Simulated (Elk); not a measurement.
**Mn: levels along high-symmetry lines**

```xyz
1
Lattice="-1.5405 1.5405 1.5405 1.5405 -1.5405 1.5405 1.5405 1.5405 -1.5405" Properties=species:S:1:pos:R:3 pbc="T T T"
Mn    0.0000    0.0000    0.0000
```

The conventional cell has a = 3.081 Å, b = 3.081 Å, c = 3.081 Å, α = 90.00°, β = 90.00°, γ = 90.00°. Around Mn (atom 1) lie 8 Mn at 2.67 Å.

The geometry is COD entry 9008591, unchecked; take it as a test cell. It was measured hot, at 1413 K.

Runs of this kind can end on a higher state of the open shell or of the magnetic order, so this needn't be the ground state of the method.

All numbers below come from DFT, PBE, all-electron APW+lo, Dirac cores, scalar-relativistic bands (Elk 11.2.3 with local patches).

Settings: a Γ-centred 15×15×15 k mesh, Fermi–Dirac smearing of 0.0544 eV, R·Kmax = 8 on the mean sphere radius, lmax = 10, spin-polarised from start moments Mn up, ending with a cell moment of 1.36 μB; no run of a second program bears this one out, and levels, gaps and moments can depend on Elk's basis and start.

Points in fractions of the reciprocal vectors of this cell: Γ (0, 0, 0), H (0.5, -0.5, 0.5), N (0, 0, 0.5), P (0.25, 0.25, 0.25). The path joins them by straight lines in the order Γ–H–N–Γ–P–H–P–N; legs that retrace an earlier one aren't tabulated. Energies are in eV from the Fermi level.

Task: List the spin-up levels at H between -20 and 10 eV.

Result: -3.28 (×2), 0.84 (×3), 8.57 (×3).

Task: List the spin-down levels at H between -20 and 10 eV.

Result: -2.11 (×2), 2.07 (×3), 8.77 (×3).

Task: List the spin-up levels at P between -20 and 10 eV.

Result: -2.03 (×3), 0.03 (×2), 7.68 (×3), 8.87.

Task: What is the band gap?

Result: none: bands cross the Fermi level, a metal.

Timing: the Elk run behind this needed 73 s on one thread of AMD EPYC 7R13 (Zen 3). Command: `OMP_NUM_THREADS=1 elk`. The host was shared with other jobs, which can slow a run.
